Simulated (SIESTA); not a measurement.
Nb2PC:

```
Nb P C
1.0
     3.32032    0.00000    0.00000
    -1.66016    2.87548    0.00000
     0.00000    0.00000   11.58538
Nb P C
4 2 2
Direct
  0.33333 0.66667 0.09997
  0.66667 0.33333 0.59997
  0.66667 0.33333 0.90003
  0.33333 0.66667 0.40003
  0.33333 0.66667 0.75000
  0.66667 0.33333 0.25000
  0.00000 0.00000 0.00000
  0.00000 0.00000 0.50000
```

The cell comes from a database or a generator and needn't be the stable form of this composition.

- Program: SIESTA 5.4.2
- Task: single point
- Functional: PBEsol
- Potentials or basis: PseudoDojo 0.4 standard (PBEsol files)
- Basis: DZP (energy shift 0.003 Ry; two zetas on semicore shells)
- Grid cutoff: 800 Ry
- Energy shift: 0.003 Ry
- k mesh: 9 × 9 × 3
- Occupations: fermi-dirac, width 0.05 eV
- Spin: no spin polarisation

On this cell: pressure -5.8 GPa; largest force 0.028 eV/Å; band gap on the k mesh none (metal or under the smearing width).

The same run follows on a disturbed copy (atoms moved at random, drawn with an rms of 0.05 Å):

```
Nb P C
1.0
     3.32032    0.00000    0.00000
    -1.66016    2.87548    0.00000
     0.00000    0.00000   11.58538
Nb P C
4 2 2
Direct
  0.33403 0.67675 0.09977
  0.66553 0.33975 0.59749
  0.65497 0.34439 0.89892
  0.32500 0.67695 0.39718
  0.33402 0.67024 0.74990
  0.65819 0.33543 0.24782
  0.98672 0.99860 0.99724
  0.01524 0.00630 0.49897
```

Q: What does the disturbed cell give?

A: The energy (extrapolated to zero smearing) moves by +8.9 meV/atom; pressure -5.6 GPa; largest force 1.026 eV/Å; band gap on the k mesh none (metal or under the smearing width).

Forces on the atoms (eV/Å):
```
Nb  -0.326 -0.306 -0.330
Nb   0.372  0.014  0.269
Nb   0.371 -0.348  0.003
Nb   0.652 -0.207  0.116
P   -0.251  0.111 -0.316
P    0.066  0.191  0.111
C    0.131  0.476  0.284
C   -1.014  0.069 -0.137
```

Stress tensor (GPa, compression positive):
```
-6.38 -0.27 -0.30
-0.27 -6.22  0.19
-0.30  0.19 -4.25
```

Caveats: the basis of atomic orbitals isn't converged, which shifts pressures, moduli and gaps.

Run times: of two timed runs behind this (PBEsol single point; inputs of 8 atoms), the shorter needed 4.3 min of wall time and the longer 4.9 min, on one thread of Arm Neoverse V2. Launch command of the longer: `siesta < Nb2PC.fdf > Nb2PC.out 2>&1`. The hosts were shared with other jobs.
